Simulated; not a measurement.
## LiTiS₂ (R-3m): energy against the cell's spin moment

```yaml
crystal:
  lattice:
    - [1.75607, 1.01387, 6.06539]
    - [-1.75607, 1.01387, 6.06539]
    - [0.00000, -2.02774, 6.06539]
  atoms:
    - { symbol: Li, position: [0.50000, 0.50000, 0.50000] }
    - { symbol: Ti, position: [0.00000, 0.00000, 0.00000] }
    - { symbol: S, position: [0.74541, 0.74541, 0.74541] }
    - { symbol: S, position: [0.25459, 0.25459, 0.25459] }
```

The source of the geometry is a structure from the Materials Project; atoms and cell stay fixed.

Common settings: PBE, 10×10×10 k mesh, Fermi–Dirac smearing of 0.05 eV. PAW means the program on its default frozen-core files; LAPW is all-electron LAPW. Site moments are integrated in spheres about the atoms, whose radii differ between the methods. Start moments of the first PAW run (μB): Ti2 1.

The total moment M of the cell is held by giving each spin its own Fermi level. Half their difference over μB is the field that would hold M, so μB·B = dF/dM. Energies count from each method's free run. The held moment starts on the atoms that carry the free run's moments.

The free PAW run: Site moments (μB): Li1 0.00, Ti2 0.34, S3 0.00, S4 0.00. Cell moment 0.45 μB.

```csv
M (μB/cell),ΔF PAW (meV/cell),ΔF LAPW (meV/cell),"B, PAW (T)","largest site moment, PAW (μB)","pressure, PAW (GPa)"
0.00,+1.5,+1.8,–,0.00,-0.9
0.15,+1.1,–,-78,0.12,-0.8
0.30,+0.4,+0.5,-78,0.23,-0.8
0.40,+0.1,–,-36,0.30,-0.7
0.49,+0.1,–,?,0.37,-0.6
0.56,+0.4,+0.3,+152,0.42,-0.5
0.67,+2.1,–,?,0.50,-0.3
```

Fill in "B, PAW (T)" for the row "0.49".

+46.

What belongs in the row "0.67", column "B, PAW (T)"?

+378.

Against an unpolarised PAW run, spin polarisation gains 0.4 meV per atom; the pressure goes from -0.9 to -0.6 GPa.

Fit ΔF = E₀ + a₂M² + a₄M⁴ to the PAW points up to M = 0.67 μB, leaving out M = 0.30. What does the fit give, and how well does it predict the point left out?

E₀ = +1.5 meV, a₂ = -14.41 meV/μB², a₄ = +35.209 meV/μB⁴, with a worst miss of 0.0 meV. At M = 0.30 it gives +0.5 meV against the computed +0.4. Since a₂ < 0 the minimum lies at M₀ = √(−a₂/2a₄) = 0.45 μB, against 0.45 μB from the free run.

Separate runs put a uniform field on the spins (g = 2):

| field (T) | M PAW (μB/cell) | M LAPW (μB/cell) |
| --- | --- | --- |
| 200 | 0.586 | 0.598 |
| 1000 | 0.844 | 0.850 |
| 3000 | 0.979 | 0.980 |

The rows needn't lie on one branch: at M = 0 the run is unmagnetised, so slopes across such rows needn't follow B.

The runs typed with the search for lower states off end where their start leads. These are results for the start and cell typed. The real compound can order otherwise, in a larger cell, or not at all, since semilocal functionals at zero temperature often overstate magnetism.

Run times: 19 timed runs behind this (inputs of 4 atoms) needed 5.1 s to 2.1 min of wall time each (median 12 s), on 2 threads of Intel Xeon Platinum 8259CL (Skylake/Cascade Lake). Launch command: `dft run input.yaml --threads 2 --pin off --max-ram 6144MiB --backend cpu --events-out ev --progress --plain --runs-dir out`. The hosts were shared, and the program was a development build.
